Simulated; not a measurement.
# LiBr: vibrational, elastic and dielectric response

This session takes LiBr and sets out to find the equilibrium cell, relax to small forces and stress, get the zone-centre modes and compute the elastic constants.

Program: an electronic-structure code. Level of theory: DFT LDA, scalar-relativistic, plane waves, PAW. These are calculated values, not measurements.

### 1 Starting point

The structure is cubic, space group Fm-3m (No. 225). Conventional cell: a = 5.501 Å, b = 5.501 Å, c = 5.501 Å, α = 90.00°, β = 90.00°, γ = 90.00°. Li (site symmetry m-3m) has 6 Br at 2.75 Å as nearest neighbours. Br (site symmetry m-3m) has 6 Li at 2.75 Å as nearest neighbours.

As a file:

```cif
data_structure
_symmetry_space_group_name_H-M 'P 1'
_symmetry_Int_Tables_number 1
_cell_length_a 3.8900
_cell_length_b 3.8900
_cell_length_c 3.8900
_cell_angle_alpha 60.000
_cell_angle_beta 60.000
_cell_angle_gamma 60.000
_cell_volume 41.62
loop_
_atom_site_label
_atom_site_type_symbol
_atom_site_fract_x
_atom_site_fract_y
_atom_site_fract_z
_atom_site_occupancy
Li1 Li 0.00000 0.00000 0.00000 1
Br1 Br 0.50000 0.50000 0.50000 1
```

Source of the structure: the Crystallography Open Database.

### 2 Probe: one point at the start

Input file input.yaml:

```yaml
crystal:
  lattice:
    - [0.0, 2.75065, 2.75065]
    - [2.75065, 0.0, 2.75065]
    - [2.75065, 2.75065, 0.0]
  atoms:
    - { symbol: Li, position: [0.0, 0.0, 0.0] }
    - { symbol: Br, position: [0.5, 0.5, 0.5] }
basis:
  ecutwfc: 420
kpoints:
  mp_grid: { grid: [6, 6, 6] }
hamiltonian:
  xc: lda
scf:
  occupations: { method: gaussian, width: 0.1 }
output:
  forces: true
  stress: true
  eigenvalues: true
```

Run with:

```
$ dft run input.yaml --threads 1 --pin off --max-ram 2560MiB --backend cpu --events-out ev --progress --plain --runs-dir out
```

The log of the run (excerpt; [...] marks lines left out):

```text
[...]
SCF converged after 6 iterations
Free energy (F): -2898.635937 eV
[...]
E sigma→0 (E₀):  -2898.635937 eV
Fermi energy:    4.112442 eV
[...]
--- Forces (eV/Å), atoms counted from 1 ---
  atom   1  Li    -0.00000000     0.00000000    -0.00000000
  atom   2  Br    -0.00000000     0.00000000     0.00000000
[...]
--- Stress (GPa, compression-positive) ---
       -2.787180       0.000000       0.000000
        0.000000      -2.787180      -0.000000
       -0.000000      -0.000000      -2.787180
  P = ⅓ Tr σ = -2.7872 GPa (-27.872 kbar)
--- Band table (eV; the first three rows and the last of 16) ---
  k-point 0: bands = ["-41.5188", "-11.7088", "1.7897", "1.7897", "1.7897", "6.4328", "12.1659", "12.1659", "12.1659"]
[...]
```

Run time: 0.55 s. Hardware: 1 thread of an Arm CPU, shared host; peak memory 0.25 GiB.

The probe gives pressure -2.8 GPa, largest force 0.00 eV/Å, gap on this mesh 4.64 eV. By this gap the next run takes a mesh of 8×8×8 and a smearing of 0.02 eV.

### 3 Full relaxation

Changes to input.yaml since step 2:

```diff
@@ -11,3 +11,3 @@
 kpoints:
-  mp_grid: { grid: [6, 6, 6] }
+  mp_grid: { grid: [8, 8, 8] }
 hamiltonian:
@@ -15,3 +15,3 @@
 scf:
-  occupations: { method: gaussian, width: 0.1 }
+  occupations: { method: gaussian, width: 0.02 }
 output:
@@ -20 +20,6 @@
   eigenvalues: true
+relax:
+  adjacent_minimum: "off"
+  f_tol: 0.005
+  max_steps: 80
+  cell: { stress_tol: 0.05 }
```

Run with:

```
$ dft run input.yaml --threads 1 --pin off --max-ram 2560MiB --backend cpu --events-out ev --progress --plain --runs-dir out
```

The log of the run (excerpt; [...] marks lines left out):

```text
Warning: RAYON_NUM_THREADS=1 ignored (pool sized by the plan → 1); use --threads N
[...]
Pseudopotentials: kind: paw
Pseudopotential: Li, paw, valence charge 3, recommended cutoff 420 eV (normal), Li.paw
Pseudopotential: Br, paw, valence charge 7, recommended cutoff 420 eV (normal), Br.paw
Functional definition: SPW92
[...]
Crystal: 2 atoms, lattice volume = 41.623 Å³
Basis set: ecut = 420 eV, 869 PW (Γ)
Bands: 9, of which v1, the nominal top of the filled ones, is band 5 counted from 1 (4 counted from 0)
Symmetry: 48 space group operations
Space group: Fm-3m (ITA 225), of the structure as read, at distance tolerance 3.5e-5 Å
k-points: 29 of 512
[...]
SCF iter   1: F=—  HF=-2898.641239 eV  |F-HF|=—  |Δ(HF+E_count)|=         —  Δρ=4.79e-3  dr2=4.49e-3  ethr=1.77e-3  ⟨swp⟩=5.1  Hψ=1911  notcnv=0
[...]
--- Stress (GPa, compression-positive) ---
        0.049245      -0.000000      -0.000000
       -0.000000       0.049245       0.000000
       -0.000000       0.000000       0.049245
  P = ⅓ Tr σ = 0.0492 GPa (0.492 kbar)
--- Band table (eV; the first three rows and the last of 29) ---
  k-point 0: bands = ["-40.3998", "-11.1080", "2.7866", "2.7866", "2.7866", "7.9442", "13.2497", "13.2497", "13.2497"]
[...]
--- Relaxed structure (2 steps of the walk, 2 accepted, 1 SCFs on fresh bases) ---
  F+E_penalty+E_count = -2898.67654266 eV   max|allowed force component| = 1.643e-29 eV/Å   (the final SCF, on the basis selected at the relaxed cell)
  cell:  # Å, volume = 37.3773 Å³
    - [2.547686016447795e-35, 2.6537457269981615, 2.6537457269981615]
    - [2.6537457269981615, 7.190609950389724e-34, 2.6537457269981615]
    - [2.6537457269981615, 2.6537457269981615, -4.273977123625353e-34]
  atoms:
    - { symbol: Li, position: [1.400345332475768e-33, -1.3069889769773833e-33, -1.1202762659806144e-33] }
    - { symbol: Br, position: [0.49999999999999994, 0.49999999999999994, 0.49999999999999994] }
```

It took 2.6 s on 1 thread of an Arm CPU, shared host; peak memory 0.27 GiB.

Step by step:

| step | energy from step 1 (eV/cell) | largest force component (eV/Å) | pressure (GPa) | volume (Å³) |
| --- | --- | --- | --- | --- |
| 1 | 0.0000 | 0.0000 | -2.79 | 41.62 |
| 2 | -0.0409 | 0.0000 | 0.05 | 37.38 |
| 3 | -0.0402 | 0.0000 | 0.05 | 37.38 |

Step 1 is the start. Step 3 repeats the geometry before it on a plane-wave basis chosen anew for that cell, so its energy need not be comparable with the rows above.

Lengths and angles in the start's conventional setting:

|  | before | after | change |
| --- | --- | --- | --- |
| a (Å) | 5.501 | 5.307 | -3.5 % |
| b (Å) | 5.501 | 5.307 | -3.5 % |
| c (Å) | 5.501 | 5.307 | -3.5 % |
| volume (Å³/atom) | 20.81 | 18.69 | -10.2 % |
| shortest distance (Å) | 2.751 | 2.654 | -3.5 % |
| space group (0.01 Å) | Fm-3m | Fm-3m | same |

The run keeps the 48 symmetry operations of the start, so it could not have lowered the symmetry.

### 4 Relaxation repeated from the new cell

Changes to input.yaml since step 3:

```diff
@@ -2,5 +2,5 @@
   lattice:
-    - [0.0, 2.75065, 2.75065]
-    - [2.75065, 0.0, 2.75065]
-    - [2.75065, 2.75065, 0.0]
+    - [0.0, 2.653745727, 2.653745727]
+    - [2.653745727, 0.0, 2.653745727]
+    - [2.653745727, 2.653745727, 0.0]
   atoms:
@@ -20,2 +20,6 @@
   eigenvalues: true
+  write_density: true
+  write_potential: true
+  elf: true
+  volumetric_format: npy
 relax:
```

Run with:

```
$ dft run input.yaml --threads 1 --pin off --max-ram 2560MiB --backend cpu --events-out ev --progress --plain --runs-dir out
```

The log of the run:

```text
Warning: RAYON_NUM_THREADS=1 ignored (pool sized by the plan → 1); use --threads N
Engine: dft, aarch64-unknown-linux-gnu
[... 4 set-up lines as earlier in the session ...]
  exchange = slater_x
  correlation = pw_c
Crystal: 2 atoms, lattice volume = 37.377 Å³
Basis set: ecut = 420 eV, 725 PW (Γ)
Bands: 9, of which v1, the nominal top of the filled ones, is band 5 counted from 1 (4 counted from 0)
[... 1 set-up line as earlier in the session ...]
Space group: Fm-3m (ITA 225), of the structure as read, at distance tolerance 3.3e-5 Å
k-points: 29 of 512
Non-local potential: Li, projectors of the file, l = 0: 3, l = 1: 2, l = 2: 1
Non-local potential: Br, projectors of the file, l = 0: 2, l = 1: 2, l = 2: 2
PAW form: soft (Blöchl's): semilocal exchange-correlation on the pseudo side does not see the compensation charge
PAW frozen core: Br, regenerated for the run's functional, and the local potential with it (the file was generated under x = pbe(κ = 0.804, μ = 0.2195149727645171), c = pbe(β = 0.06672455060314922))
PAW one-centre angular grid: Li, 110 points (default); XC on 64 Gauss nodes
PAW one-centre angular grid: Br, 110 points (default); XC on 64 Gauss nodes
Initial density: superposition of atomic densities (neutral atoms: chi_scale 0, normalization atom), corrected by the library's trained network
Initial wavefunctions: pseudopotential atomic-orbital guess
Functional: x = slater, c = lda
SCF iter   1: F=—  HF=-2898.681524 eV  |F-HF|=—  |Δ(HF+E_count)|=         —  Δρ=5.13e-3  dr2=4.25e-3  ethr=1.77e-3  ⟨swp⟩=5.0  Hψ=1920  notcnv=0
preconditioner: auto → none  [insulator: Δε(μ)=5.160 eV  Ē_g=13.293 eV  σ=0.020 eV  W_gap=1.00  n_scr=8 (ndim 8)  ℏωp=17.2 eV  f_vac=0.000  D(μ)=0.00/eV (n_scr^D=0)  ε∞_Penn≈2.7]
SCF iter   2: F=—  HF=-2898.677364 eV  |F-HF|=—  |Δ(HF+E_count)|=   4.16e-3  Δρ=2.32e-3  dr2=9.30e-4  ethr=4.25e-5  ⟨swp⟩=2.0  Hψ=746  notcnv=0
SCF iter   3: F=—  HF=-2898.676547 eV  |F-HF|=—  |Δ(HF+E_count)|=   8.17e-4  Δρ=1.60e-4  dr2=4.66e-6  ethr=9.30e-6  ⟨swp⟩=2.0  Hψ=493  notcnv=0
SCF iter   4: F=—  HF=-2898.676543 eV  |F-HF|=—  |Δ(HF+E_count)|=   4.38e-6  Δρ=2.45e-5  dr2=3.93e-7  ethr=4.66e-8  ⟨swp⟩=2.5  Hψ=381  notcnv=0
iter 5 did not close the SCF: its close was put off for the readings that it lacked (scf_convergence_deferred on its scf_iter line)
SCF iter   5: F=-2898.676543 eV  HF=-2898.676543 eV  |F-HF|=5.99e-10  |Δ(HF+E_count)|=   1.45e-7  Δρ=5.66e-6  dr2=3.42e-9  ethr=3.93e-9  ⟨swp⟩=2.0  Hψ=369  notcnv=0
SCF iter   6: F=-2898.676543 eV  HF=-2898.676543 eV  |F-HF|=8.19e-12  |Δ(HF+E_count)|=  6.10e-10  Δρ=1.18e-6  dr2=1.48e-10  ethr=3.42e-11  ⟨swp⟩=5.9  Hψ=1333  notcnv=0
SCF 1 converged in 6 iterations: F = -2898.676543 eV  dr2 = 1.48e-10
relax step   1: F+E_penalty+E_count = -2898.67654266 eV  Δ(F+E_penalty+E_count) = +0.000e0 eV  max|allowed force component| = 5.029e-30 eV/Å  Δτ_max = 0.0000 Å  P = +0.049 GPa  Ω = 37.377 Å³  (6 SCF iters, dr2 threshold 1.00e-7 eV, accepted)
Initial density: handed on by an earlier stage of this run
Initial wavefunctions: pseudopotential atomic-orbital guess (no wavefunctions were taken with the density)
iter 1 solved again at ethr=7.58e-9 eV; its pass at ethr=3.10e-3 eV (dr2=7.58e-7 eV) is discarded
SCF iter   1: F=—  HF=-2898.676543 eV  |F-HF|=—  |Δ(HF+E_count)|=         —  Δρ=1.22e-6  dr2=1.64e-10  ethr=7.58e-9  ⟨swp⟩=4.4  Hψ=2929  notcnv=0
preconditioner: auto → none  [insulator: Δε(μ)=5.158 eV  Ē_g=13.293 eV  σ=0.020 eV  W_gap=1.00  n_scr=8 (ndim 8)  ℏωp=17.2 eV  f_vac=0.000  D(μ)=0.00/eV (n_scr^D=0)  ε∞_Penn≈2.7]
SCF iter   2: F=—  HF=-2898.676543 eV  |F-HF|=—  |Δ(HF+E_count)|=   3.19e-7  Δρ=5.71e-7  dr2=3.36e-11  ethr=1.64e-12  ⟨swp⟩=3.1  Hψ=481  notcnv=0
SCF iter   3: F=-2898.676543 eV  HF=-2898.676543 eV  |F-HF|=9.09e-13  |Δ(HF+E_count)|=  8.19e-12  Δρ=5.20e-8  dr2=5.84e-13  ethr=1.00e-12  ⟨swp⟩=7.7  Hψ=1479  notcnv=0
SCF 2 converged in 3 iterations: F = -2898.676543 eV  dr2 = 5.84e-13
relax step   2: F+E_penalty+E_count = -2898.67654266 eV  Δ(F+E_penalty+E_count) = -1.819e-12 eV  max|allowed force component| = 5.047e-30 eV/Å  Δτ_max = 0.0000 Å  P = +0.049 GPa  Ω = 37.377 Å³  stress off target by 4.92e-2 GPa  SCF on the basis re-selected at this cell (its energy is not comparable with the rows above)  (3 SCF iters)
basis re-selected at this cell: Δ(F+E_penalty+E_count) = -1.819e-12 eV, ΔP = -0.000 GPa vs the last step (what re-selecting the basis moved, of the pressure what is left beyond the Pulay correction that the steps carried, after the strain that the cell walked since its last selection, with what the two solves' SCF thresholds leave and, on support functions, any second-order correction that the steps lacked; it is no measure of the basis error at this ecutwfc). This SCF's stress stands 4.92e-2 GPa from its target on what of the cell is left free (relax.cell.stress_tol is 5.00e-2 GPa) and its largest allowed force component is 5.05e-30 eV/Å (relax.f_tol is 5.00e-3 eV/Å): within both
SCF converged after 3 iterations
Free energy (F): -2898.676543 eV
Harris-Foulkes:  -2898.676543 eV  (|F-HF|=9.09e-13)
Internal energy: -2898.676543 eV  (E = F + TS)
E sigma→0 (E₀):  -2898.676543 eV
Fermi energy:    5.365479 eV
--- Per-component energies (eV) ---
  E_band       = -94.593116
  E_kinetic    = 157.252088
  E_local      = -293.042498  (includes V_loc(G=0)·N_el)
  E_nonlocal   = 38.989833
  E_hartree    = 73.084557
  E_xc         = -273.168076
  E_vxc        = -120.360789  (∫ρ·V_xc dr)
  E_paw        = -2179.178042  (= ΣΔE_a)
  E_vpaw       = -23.600868  (= ΣTr[D̂ρ^β])
  E_aug_tail   = -0.000003  (compensation charges beyond the density's cutoff)
  E_ewald      = -422.820912
  E_core_change = 0.206511  (= ΣΔE_core)
  E_smearing   = -0.000000  (= −TS)
  E_closure    = -0.000000  (closes the sum)
  Σ components = -2898.676543   (vs F -2898.676543, Δ=0.00e0)
--- Forces (eV/Å), atoms counted from 1 ---
  atom   1  Li    -0.00000000    -0.00000000    -0.00000000
  atom   2  Br     0.00000000    -0.00000000     0.00000000
  max |Σ_I F_I| component: 9.89e-30 eV/Å
--- Stress (GPa, compression-positive) ---
        0.049246      -0.000000      -0.000000
       -0.000000       0.049246       0.000000
       -0.000000      -0.000000       0.049246
  P = ⅓ Tr σ = 0.0492 GPa (0.492 kbar)
--- Band table (eV; the first three rows and the last of 29) ---
  k-point 0: bands = ["-40.3998", "-11.1080", "2.7866", "2.7866", "2.7866", "7.9442", "13.2497", "13.2497", "13.2497"]
  k-point 1: bands = ["-40.3995", "-11.0275", "2.0877", "2.7348", "2.7348", "8.4896", "12.5111", "13.0958", "13.0958"]
  k-point 2: bands = ["-40.3987", "-10.8212", "0.7993", "2.6185", "2.6185", "8.7816", "11.8874", "11.8874", "12.8071"]
  k-point 28: bands = ["-40.3969", "-10.2400", "0.1718", "0.1718", "1.4130", "11.0384", "11.3115", "12.3668", "12.3668"]
--- Relaxed structure (1 steps of the walk, 1 accepted, 1 SCFs on fresh bases) ---
  F+E_penalty+E_count = -2898.67654266 eV   max|allowed force component| = 5.047e-30 eV/Å   (the final SCF, on the basis selected at the relaxed cell)
  cell:  # Å, volume = 37.3773 Å³
    - [0.0, 2.653745727, 2.653745727]
    - [2.653745727, 0.0, 2.653745727]
    - [2.653745727, 2.653745727, 0.0]
  atoms:
    - { symbol: Li, position: [0.0, 0.0, 0.0] }
    - { symbol: Br, position: [0.5, 0.5, 0.5] }
```

Wall time 1.7 s (1 thread of an Arm CPU, shared host); peak memory 0.27 GiB.

Relaxation path:

| step | E - E(step 1) (eV/cell) | largest force component (eV/Å) | pressure (GPa) | volume (Å³) |
| --- | --- | --- | --- | --- |
| 1 | 0.0000 | 0.0000 | 0.05 | 37.38 |
| 2 | 0.0000 | 0.0000 | 0.05 | 37.38 |

Step 1 is the start. Step 2 repeats the geometry before it on a plane-wave basis chosen anew for that cell, so its energy need not be comparable with the rows above.

Lengths and angles in the start's conventional setting:

|  | before | after | change |
| --- | --- | --- | --- |
| a (Å) | 5.307 | 5.307 | 0.0 % |
| b (Å) | 5.307 | 5.307 | 0.0 % |
| c (Å) | 5.307 | 5.307 | 0.0 % |
| volume (Å³/atom) | 18.69 | 18.69 | 0.0 % |
| shortest distance (Å) | 2.654 | 2.654 | 0.0 % |
| space group (0.01 Å) | Fm-3m | Fm-3m | same |

The run keeps the 48 symmetry operations of the start, so it could not have lowered the symmetry.

Axes a, b and c in the maps are those of this run's conventional cell (a, b, c = 5.307, 5.307, 5.307 Å).

Density in a lattice plane of the grid's cell (edges 5.31 and 5.31 Å, at 0.000 of the third edge), which holds Li and Br.

Ten even steps from ' ' (0.04 e/Å³) to '@' (9.36 e/Å³):
```
++--..            ....      ....            ..--
..                  ..........                  
                        ..                      
                                                
                                                
                                                
..                                              
......                  ..                  ....
    ....            ..--++--..            ....  
      ..            ::**@@**::            ..    
    ....            ..--++--..            ....  
......                  ..                  ....
..                                              
                                                
                                                
                                                
                        ..                      
..                  ..........                  
++--..            ....      ....            ..--
@@**::            ..          ..            ::**
```
Columns run along the first of these edges and rows up along the second, over one cell in 24 and 20 even steps from the bottom left corner. Atoms in the plane (fractional): Li at (0.00, 0.00), Li at (0.50, 0.50), Br at (0.00, 0.50), Br at (0.50, 0.00).

ELF in the same plane.

Values, 12 rows by 12 columns:
```
0.76 0.22 0.07 0.64 0.86 0.68 0.24 0.69 0.86 0.64 0.08 0.24
0.08 0.07 0.06 0.28 0.72 0.86 0.88 0.86 0.72 0.28 0.06 0.08
0.73 0.64 0.28 0.08 0.28 0.64 0.73 0.64 0.28 0.08 0.28 0.64
0.88 0.86 0.72 0.28 0.06 0.07 0.08 0.08 0.06 0.28 0.72 0.86
0.24 0.68 0.86 0.64 0.07 0.22 0.76 0.24 0.08 0.64 0.86 0.69
0.04 0.24 0.88 0.73 0.08 0.76 1.00 0.76 0.08 0.73 0.88 0.24
0.24 0.69 0.86 0.64 0.08 0.24 0.76 0.22 0.07 0.64 0.86 0.68
0.88 0.86 0.72 0.28 0.06 0.08 0.08 0.07 0.06 0.28 0.72 0.86
0.73 0.64 0.28 0.08 0.28 0.64 0.73 0.64 0.28 0.08 0.28 0.64
0.08 0.08 0.06 0.28 0.72 0.86 0.88 0.86 0.72 0.28 0.06 0.07
0.76 0.24 0.08 0.64 0.86 0.69 0.24 0.68 0.86 0.64 0.07 0.22
1.00 0.76 0.08 0.73 0.88 0.24 0.04 0.24 0.88 0.73 0.08 0.76
```
Columns run along the first of these edges and rows up along the second, over one cell in 12 and 12 even steps from the bottom left corner. Atoms in the plane (fractional): Li at (0.00, 0.00), Li at (0.50, 0.50), Br at (0.00, 0.50), Br at (0.50, 0.00).

Both are smooth fields of the valence electrons: close to the nuclei they are not physical.

Outside the cores ELF peaks at 0.89 in the shell around Br, 0.9 Å from Br.

### 5 A stricter relaxation

The response runs start from a cell at rest, found with their own mesh and filling of the bands.

Changes to input.yaml since step 4:

```diff
@@ -15,3 +15,3 @@
 scf:
-  occupations: { method: gaussian, width: 0.02 }
+  occupations: { method: fixed }
 output:
@@ -20,10 +20,6 @@
   eigenvalues: true
-  write_density: true
-  write_potential: true
-  elf: true
-  volumetric_format: npy
 relax:
   adjacent_minimum: "off"
-  f_tol: 0.005
-  max_steps: 80
-  cell: { stress_tol: 0.05 }
+  f_tol: 0.001
+  max_steps: 60
+  cell: { stress_tol: 0.01 }
```

Run with:

```
$ dft run input.yaml --threads 1 --pin off --max-ram 2560MiB --backend cpu --events-out ev --progress --plain --runs-dir out
```

The log of the run (excerpt; [...] marks lines left out):

```text
Warning: RAYON_NUM_THREADS=1 ignored (pool sized by the plan → 1); use --threads N
[...]
[... 4 set-up lines as earlier in the session ...]
[...]
Crystal: 2 atoms, lattice volume = 37.377 Å³
Basis set: ecut = 420 eV, 725 PW (Γ)
Bands: 9, of which v1, the nominal top of the filled ones, is band 5 counted from 1 (4 counted from 0)
[... 2 set-up lines as earlier in the session ...]
k-points: 29 of 512
[...]
SCF iter   1: F=—  HF=-2898.681524 eV  |F-HF|=—  |Δ(HF+E_count)|=         —  Δρ=5.13e-3  dr2=4.25e-3  ethr=1.77e-3  ⟨swp⟩=5.0  Hψ=1550  notcnv=0  defer=51
[...]
  atom   2  Br     0.00000000     0.00000000    -0.00000000
[...]
--- Stress (GPa, compression-positive) ---
        0.002719      -0.000000      -0.000000
        0.000000       0.002719       0.000000
       -0.000000      -0.000000       0.002719
  P = ⅓ Tr σ = 0.0027 GPa (0.027 kbar)
--- Band table (eV; the first three rows and the last of 29) ---
  k-point 0: bands = ["-40.4147", "-11.1162", "2.7729", "2.7729", "2.7729", "7.9232", "13.2350", "13.2350", "13.2350"]
[...]
--- Relaxed structure (2 steps of the walk, 2 accepted, 1 SCFs on fresh bases) ---
  F+E_penalty+E_count = -2898.67655348 eV   max|allowed force component| = 1.216e-30 eV/Å   (the final SCF, on the basis selected at the relaxed cell)
  cell:  # Å, volume = 37.4293 Å³
    - [5.604909236185149e-34, 2.6549767022311683, 2.6549767022311683]
    - [2.6549767022311683, 8.152595252632945e-34, 2.6549767022311683]
    - [2.6549767022311683, 2.6549767022311683, 7.6430580493433856e-34]
  atoms:
    - { symbol: Li, position: [5.197358175396951e-37, -3.779896854834145e-37, -4.724871068542683e-37] }
    - { symbol: Br, position: [0.5, 0.5, 0.5] }
```

Run time: 2.3 s. Hardware: 1 thread of an Arm CPU, shared host; peak memory 0.26 GiB.

Step by step:

```
step  energy from step 1 (eV/cell)  largest force component (eV/Å)  pressure (GPa)  volume (Å³)
   1                        0.0000                          0.0000            0.05        37.38
   2                        0.0000                          0.0000            0.00        37.43
   3                        0.0000                          0.0000            0.00        37.43
```

Step 1 is the start. Step 3 repeats the geometry before it on a plane-wave basis chosen anew for that cell, so its energy need not be comparable with the rows above.

Lengths and angles in the start's conventional setting:

|  | before | after | change |
| --- | --- | --- | --- |
| a (Å) | 5.307 | 5.310 | 0.0 % |
| b (Å) | 5.307 | 5.310 | 0.0 % |
| c (Å) | 5.307 | 5.310 | 0.0 % |
| volume (Å³/atom) | 18.69 | 18.71 | +0.1 % |
| shortest distance (Å) | 2.654 | 2.655 | 0.0 % |
| space group (0.01 Å) | Fm-3m | Fm-3m | same |

The run keeps the 48 symmetry operations of the start, so it could not have lowered the symmetry.

(Part 1 of 2 ends here.)
